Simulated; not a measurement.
# TiS: strain energy, fitted

TiS, P-6m2, a = 3.221 Å, c = 3.185 Å. The structure is a Materials Project entry; whether it is the stable form wasn't checked. The program: PBEsol, PAW, 420 eV, Γ-centred 15×15×14 mesh on 2 atoms, Gaussian smearing 0.10 eV; no spin polarisation. Series: strain along c alone, the other axes held, atoms fixed by symmetry; x is the strain in per cent. y is the free energy over the unstrained cell, V0 = 14.306 Å³/atom.

| x (%) | y (meV/atom) |
| --- | --- |
| -6.0 | ? |
| -4.0 | 27.48 |
| -2.0 | 6.59 |
| 0.0 | 0.00 |
| 2.0 | 6.09 |
| 4.0 | 23.44 |
| 6.0 | 50.83 |

Question: Fit y = c2 x² + c3 x³ to the other rows, turn c2 into a modulus, and predict the missing energy.

Answer: Least squares on the rows shown. y = 1.5936 x² − 0.030476 x³. In eV per unit strain² c2 is 15.94; this is C33 with relaxed ions (E = ½ C33 V0 ε²): 2 × 15.94 × 160.2 / (14.306) = 357 GPa. At x = -6.0 the fit asked for gives 63.95 meV/atom. The run gave 64.58 meV/atom, so the fit is 0.63 meV/atom too low, 0.98 % of the span of the series, against an rms of 0.06 meV/atom on the fitted rows. The row lies outside the fitted range. With a term in x⁴ added, a fit to the same known rows predicts 64.46 meV/atom, so most of the miss is curvature that the known rows already hold.

Timing: 7 of the runs behind this (PBEsol single point; inputs of 2 atoms) took 4.8 to 7.9 s of wall time each (median 5.8 s), on one thread (processor not recorded). The program was a development build.
